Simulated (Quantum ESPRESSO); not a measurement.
# Si (I4_1/amd) in Quantum ESPRESSO: single point with PBE

Aim: the single point of Si with PBE.

All numbers are computed with Quantum ESPRESSO 7.5; they aren't measurements. Logs are shortened: lines on timing, memory, paths and dates and some standing lists are left out, and cuts for length are marked.

## Step 1: The structure

The structure is tetragonal, space group I4_1/amd (No. 141). The conventional cell has a = 4.743 Å, b = 4.743 Å, c = 2.659 Å, α = 90.00°, β = 90.00°, γ = 90.00°. Si (site symmetry -4m2) is surrounded by 6 Si at 2.46 to 2.66 Å.

This isn't the form of Si at room conditions, which is diamond.

## Step 2: Single point, PBE

run.py reads:

```python
import numpy as np
from ase.calculators.espresso import Espresso, EspressoProfile
from ase.io import read

atoms = read('POSCAR')

input_data = {
    'control': {'calculation': 'scf', 'prefix': 'pwscf', 'outdir': './tmp', 'tprnfor': True, 'tstress': True, 'disk_io': 'nowf'},
    'system': {'ecutwfc': 55.0, 'ecutrho': 440.0, 'nbnd': 9, 'occupations': 'smearing', 'smearing': 'fd', 'degauss': 0.00367493},
    'electrons': {'conv_thr': 4e-10, 'electron_maxstep': 120, 'mixing_beta': 0.5},
}
pseudopotentials = {'Si': 'Si.pbe-n-rrkjus_psl.1.0.0.UPF'}
profile = EspressoProfile(command='pw.x', pseudo_dir='pseudo')
dft = Espresso(profile=profile, input_data=input_data, pseudopotentials=pseudopotentials, kpts=(11, 11, 11), koffset=(0, 0, 0))
atoms.calc = dft

print(f'energy {atoms.get_potential_energy():.8f} eV')
print('forces (eV/A)')
print(np.round(atoms.get_forces(), 6))
print('stress (eV/A^3, Voigt)')
print(np.round(atoms.get_stress(), 8))
print(f'Fermi level {dft.get_fermi_level():.4f} eV')
```

POSCAR reads:

```
Si
1.0
   -2.3713723045      2.3713723045      1.3292653899
    2.3713723045     -2.3713723045      1.3292653899
    2.3713723045      2.3713723045     -1.3292653899
Si
2
Direct
    0.5000000000      0.5000000000      0.0000000000
    0.2500000000      0.7500000000      0.5000000000
```

Potentials or basis: SSSP 1.3 efficiency PBE.

Run with:

```bash
$ OMP_NUM_THREADS=1 python run.py
```

Standard output:

```text
energy -310.15941120 eV
forces (eV/A)
[[-0. -0. -0.]
 [ 0.  0.  0.]]
stress (eV/A^3, Voigt)
[-0.02356268 -0.02356268 -0.01292582  0.         -0.         -0.        ]
Fermi level 9.9168 eV
```

espresso.pwi:

```text
&CONTROL
   calculation      = 'scf'
   tstress          = .true.
   tprnfor          = .true.
   outdir           = './tmp'
   prefix           = 'pwscf'
   disk_io          = 'nowf'
   pseudo_dir       = 'pseudo'
/
&SYSTEM
   nbnd             = 9
   ecutwfc          = 55.0
   ecutrho          = 440.0
   occupations      = 'smearing'
   degauss          = 0.00367493
   smearing         = 'fd'
   ntyp             = 1
   nat              = 2
   ibrav            = 0
/
&ELECTRONS
   electron_maxstep = 120
   conv_thr         = 4e-10
   mixing_beta      = 0.5
/
&IONS
/
&CELL
/
&FCP
/
&RISM
/
ATOMIC_SPECIES
Si 28.085 Si.pbe-n-rrkjus_psl.1.0.0.UPF

K_POINTS automatic
11 11 11  0 0 0

CELL_PARAMETERS angstrom
-2.37137230450000 2.37137230450000 1.32926538990000
2.37137230450000 -2.37137230450000 1.32926538990000
2.37137230450000 2.37137230450000 -1.32926538990000

ATOMIC_POSITIONS angstrom
Si 0.0000000000 0.0000000000 1.3292653899  
Si 2.3713723045 0.0000000000 0.6646326949
```

espresso.pwo:

```text
This program is part of the open-source Quantum ESPRESSO suite
     for quantum simulation of materials; please cite
         "P. Giannozzi et al., J. Phys.:Condens. Matter 21 395502 (2009);
         "P. Giannozzi et al., J. Phys.:Condens. Matter 29 465901 (2017);
         "P. Giannozzi et al., J. Chem. Phys. 152 154105 (2020);
     in publications or presentations arising from this work. More details at

Warning: card &CELL ignored
Warning: card &FCP ignored
Warning: card &RISM ignored

     Message from routine setup:
     using ibrav=0 with symmetry is DISCOURAGED, use correct ibrav instead

     G-vector sticks info
     --------------------
     sticks:   dense  smooth     PW     G-vecs:    dense   smooth      PW
     Sum        1107     559    187                31381    11011    2151

     Using Slab Decomposition

     bravais-lattice index     =            0
     lattice parameter (alat)  =       6.8171  a.u.
     unit-cell volume          =     201.7752 (a.u.)^3
     number of atoms/cell      =            2
     number of atomic types    =            1
     number of electrons       =         8.00
     number of Kohn-Sham states=            9
     kinetic-energy cutoff     =      55.0000  Ry
     charge density cutoff     =     440.0000  Ry
     scf convergence threshold =      4.0E-10
     mixing beta               =       0.5000
     number of iterations used =            8  plain     mixing
     Exchange-correlation= PBE
                           (   1   4   3   4   0   0   0)

     celldm(1)=   6.817109  celldm(2)=   0.000000  celldm(3)=   0.000000
     celldm(4)=   0.000000  celldm(5)=   0.000000  celldm(6)=   0.000000

     crystal axes: (cart. coord. in units of alat)
               a(1) = (  -0.657353   0.657353   0.368477 )
               a(2) = (   0.657353  -0.657353   0.368477 )
               a(3) = (   0.657353   0.657353  -0.368477 )

     reciprocal axes: (cart. coord. in units 2 pi/alat)
               b(1) = ( -0.000000  0.760627  1.356937 )
               b(2) = (  0.760627 -0.000000  1.356937 )
               b(3) = (  0.760627  0.760627  0.000000 )

     PseudoPot. # 1 for Si read from file:
     Si.pbe-n-rrkjus_psl.1.0.0.UPF
     Pseudo is Ultrasoft + core correction, Zval =  4.0
     Generated using "atomic" code by A. Dal Corso  v.5.1
     Using radial grid of 1141 points,  6 beta functions with:
                l(1) =   0
                l(2) =   0
                l(3) =   1
                l(4) =   1
                l(5) =   2
                l(6) =   2
     Q(r) pseudized with 0 coefficients

     atomic species   valence    mass     pseudopotential
     Si                4.00    28.08500     Si( 1.00)

     16 Sym. Ops., with inversion, found ( 8 have fractional translation)

   Cartesian axes

     site n.     atom                  positions (alat units)
         1        Si     tau(   1) = (   0.0000000   0.0000000   0.3684769  )
         2        Si     tau(   2) = (   0.6573525   0.0000000   0.1842385  )

     number of k points=   126  Fermi-Dirac smearing, width (Ry)=  0.0037

     Number of k-points >= 100: set verbosity='high' to print them.

     Dense  grid:    31381 G-vectors     FFT dimensions: (  48,  48,  48)

     Smooth grid:    11011 G-vectors     FFT dimensions: (  36,  36,  36)

     Initial potential from superposition of free atoms

     starting charge       7.9989, renormalised to       8.0000
     Starting wfcs are    8 randomized atomic wfcs +    1 random wfcs

     Self-consistent Calculation

     iteration #  1     ecut=    55.00 Ry     beta= 0.50
     Davidson diagonalization with overlap
     ethr =  1.00E-02,  avg # of iterations =  6.6

     Threshold (ethr) on eigenvalues was too large:
     Diagonalizing with lowered threshold

     Davidson diagonalization with overlap
     ethr =  1.37E-04,  avg # of iterations =  4.3

     total energy              =     -22.79621297 Ry
     estimated scf accuracy    <       0.01120926 Ry

     iteration #  2     ecut=    55.00 Ry     beta= 0.50
     Davidson diagonalization with overlap
     ethr =  1.40E-04,  avg # of iterations =  1.0
[... 4 lines left out ...]
     iteration #  3     ecut=    55.00 Ry     beta= 0.50
     Davidson diagonalization with overlap
     ethr =  3.35E-05,  avg # of iterations =  1.8

     total energy              =     -22.79629270 Ry
     estimated scf accuracy    <       0.00001983 Ry

     iteration #  4     ecut=    55.00 Ry     beta= 0.50
     Davidson diagonalization with overlap
     c_bands:  1 eigenvalues not converged
     ethr =  2.48E-07,  avg # of iterations =  4.9

     total energy              =     -22.79629813 Ry
     estimated scf accuracy    <       0.00000029 Ry

     iteration #  5     ecut=    55.00 Ry     beta= 0.50
     Davidson diagonalization with overlap
     ethr =  3.66E-09,  avg # of iterations =  2.7

     total energy              =     -22.79629824 Ry
     estimated scf accuracy    <       0.00000001 Ry
[... 5 lines left out ...]
     total energy              =     -22.79629824 Ry
     estimated scf accuracy    <          1.1E-09 Ry

     iteration #  7     ecut=    55.00 Ry     beta= 0.50
     Davidson diagonalization with overlap
     ethr =  1.42E-11,  avg # of iterations =  2.3

     End of self-consistent calculation

     Number of k-points >= 100: set verbosity='high' to print the bands.

     the Fermi energy is     9.9168 ev

!    total energy              =     -22.79629825 Ry
     estimated scf accuracy    <          6.7E-11 Ry
     smearing contrib. (-TS)   =      -0.00050076 Ry
     internal energy E=F+TS    =     -22.79579748 Ry

     The total energy is F=E-TS. E is the sum of the following terms:
     one-electron contribution =       9.06165088 Ry
     hartree contribution      =       0.16942489 Ry
     xc contribution           =     -12.38268970 Ry
     ewald contribution        =     -19.64418355 Ry

     convergence has been achieved in   7 iterations

     Forces acting on atoms (cartesian axes, Ry/au):

     atom    1 type  1   force =    -0.00000000   -0.00000000   -0.00000000
     atom    2 type  1   force =     0.00000000    0.00000000    0.00000000

     Total force =     0.000000     Total SCF correction =     0.000000

     Computing stress (Cartesian axis) and pressure

          total   stress  (Ry/bohr**3)                   (kbar)     P=       32.07
   0.00025663   0.00000000   0.00000000           37.75        0.00        0.00
   0.00000000   0.00025663  -0.00000000            0.00       37.75       -0.00
  -0.00000000   0.00000000   0.00014078           -0.00        0.00       20.71

=------------------------------------------------------------------------------=
   JOB DONE.
=------------------------------------------------------------------------------=
```

Wall time 21 s (1 thread of AMD EPYC 7R13 (Zen 3), shared host); peak memory 0.16 GiB.

What came out:

| Property | Result |
| --- | --- |
| Free energy | -310.1594 eV |
| Pressure | 3.2 GPa |
| Band gap on the k mesh | none (metal or under the smearing width) |

## Step 3: The reference run

An earlier run on the cell as given: functional PBE; potentials or basis SSSP 1.3 efficiency PBE; cutoff 748 eV; density cutoff 5987 eV; k mesh 11 × 11 × 11; occupations fermi-dirac, width 0.05 eV; no spin polarisation.

* Pressure: 3.2 GPa
* Band gap on the k mesh: none (metal or under the smearing width)
